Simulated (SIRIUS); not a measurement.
MgSc under changes of volume

One of the cells (23.724 Å³/atom); the others are scaled copies at fixed shape and fractional positions:

```
Sc Mg
1.0
     3.62027    0.00000    0.00000
     0.00000    3.62027    0.00000
     0.00000    0.00000    3.62027
Sc Mg
1 1
Direct
  0.50000 0.50000 0.50000
  0.00000 0.00000 0.00000
```

The cell comes from a database or a generator and needn't be the stable form of this composition.

* Program: SIRIUS 7.10.0
* Functional: PBE
* Potentials or basis: PseudoDojo 0.4.1 PBE standard (scalar relativistic)
* Cutoff: 1152 eV
* Density cutoff: 4606 eV
* k mesh: 7 × 7 × 7
* Occupations: fermi-dirac, width 0.05 eV
* Spin: no spin polarisation

```tsv
volume (Å³/atom)	energy over the lowest point (meV/atom)	pressure (GPa)
21.864	?	?
22.329	4.58	2.2
22.794	0.00	1.1
23.724	0.05	-0.9
24.189	4.13	-1.8
24.655	10.59	-2.6
```

Task: What does the run at 21.864 Å³/atom give?

Result: Energy over the lowest point 12.64 meV/atom; pressure 3.5 GPa.

Worked out: A Birch-Murnaghan fit of order 3 (a polynomial in V^(-2/3)) to the other rows has its minimum at 23.25 Å³/atom with B0 = V·E''(V) = 50 GPa and B' = 3.8. It gives 12.66 meV/atom at 21.864 Å³/atom, against the run's 12.64, and -dE/dV = 3.4 GPa, against 3.5.

Energies are extrapolated to zero smearing.

Timing: 6 timed runs behind this (PBE single point; inputs of 2 atoms) took 34 to 36 s of wall time each (median 35 s), on one thread of Arm Neoverse V2. The hosts were shared, so the times are rough.
